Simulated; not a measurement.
# SiO2: from supercell energies to defect levels (H interstitial)

The calculation used DFT PBE, scalar-relativistic, plane waves, PAW. (420 eV cutoff, 2×2×2 k-mesh, shifted by half a step, Gaussian smearing of 0.01 eV, collinear spin in charge 0 alone)

Host crystal, relaxed:

```
Si O
1.0
     5.01843    0.00000    0.00000
    -2.50922    4.34609    0.00000
     0.00000    0.00000    5.50950
Si O
3 6
Direct
  0.00000 0.47642 0.33333
  0.52358 0.52358 0.00000
  0.47642 0.00000 0.66667
  0.15837 0.74396 0.53898
  0.58559 0.84163 0.87232
  0.25604 0.41441 0.20565
  0.41441 0.25604 0.79435
  0.84163 0.58559 0.12768
  0.74396 0.15837 0.46102
```

The H interstitial was set at (0.000, 0.333, 0.833) of the host cell, in a supercell of 27 sites (360 Å³), relaxed at fixed cell in each charge q, from a start with the atoms near it displaced at random. In charges +1, -1 some atom moved by up to 1.5 Å, so the relaxed defect can differ in kind from the start: near the site, 2 O at 2.31 Å, 2 O at 2.35 Å, 2 O at 2.42 Å, 2 Si at 2.48 Å became 1 O at 1.01 Å (charge +1); 1 Si at 1.52 Å (charge -1). The host's Kohn–Sham gap is 5.68 eV and its static dielectric constant 4.6 (mean). For each charge: the supercell's free energy over the neutral one with q electrons exchanged at the valence band top, F(q) − F(0) + qE_v; the image-charge term; and the term that aligns the potential far from the defect with the host's.

| q | F(q) − F(0) + qE_v (eV) | image charge (eV) | alignment (eV) |
| --- | --- | --- | --- |
| +1 | -4.914 | 0.626 | -0.079 |
| 0 | 0.000 | 0.000 | 0.000 |
| -1 | 2.744 | 0.626 | -0.100 |

Add the terms and find the levels between neighbouring charges, ε(q/q′) = [A(q′) − A(q)]/(q − q′), with and without the two corrections.

A(q): -4.367 eV for +1, 0.000 eV for 0, 3.270 eV for -1.
| level | corrected (eV over E_v) | uncorrected (eV) |
| --- | --- | --- |
| (+1/0) | 4.37 | 4.91 |
| (0/-1) | 3.27 | 2.74 |

As a check, a point charge in a simple cubic cell of this volume has q²αe²/(2εL) = 0.619 q² eV (e² = 14.40 eV Å, α = 2.837, L = 7.12 Å); the shape of the real cell and the anisotropy of ε can change it somewhat. The term grows as q², so it pushes donor levels down and acceptor levels up.

Which of these charges is lowest with the Fermi level at the valence band top, at mid-gap and at the conduction band bottom?

The line A(q) + qE_F that lies lowest gives the charge: +1 at E_F = 0.00 eV, +1 at E_F = 2.84 eV, -1 at E_F = 5.68 eV. The level (+1/0) lies above (0/-1), so charge 0 is never the lowest: a negative-U pattern, with a direct (+1/-1) level at 3.82 eV. Charges beyond those computed could lie lower near the band edges.

The neutral defect forms at 2.67 eV with atoms taken from and returned to the elements. What are the formation energies at those three Fermi levels, and what share of sites would hold the defect at 1200 K with E_F at mid-gap, if the host still stood at that temperature?

E_f = E_f(0) + A(q) + qE_F = -1.70, 1.14, 0.25 eV. In the dilute limit the share is exp(−E_f/k_BT) = exp(−1.142/0.1034) = 1.6×10⁻⁵, leaving out degeneracy and vibrational entropy. A negative value marks a Fermi level that can't be reached at these chemical potentials: the defect would form first and pull it back. This is the H-rich limit; a poorer supply of H, or a competing compound of it, raises E_f. The small cell and the narrow Kohn–Sham gap leave errors of tenths of an eV or more, which change the share by orders of magnitude.

Time and hardware: 7 of the runs behind this (inputs of 2 to 28 atoms) needed 1.4 s to 2.3 min of wall time each (median 39 s), on 1 to 4 threads of Arm Neoverse V1 or Arm Neoverse V2 (where recorded). Among them: PBE single point (27 atoms), 2.4 s on 4 threads; PBE relaxation (3 runs, 28 atoms), 1.7 to 2.3 min each on 4 threads. Launch command of the longest: `dft run input.yaml --threads 4 --pin off --max-ram 10240MiB --backend cpu --events-out ev --progress --plain --runs-dir out`. Each time covers all that its run computed. Some machines were shared, and the program was a development build.
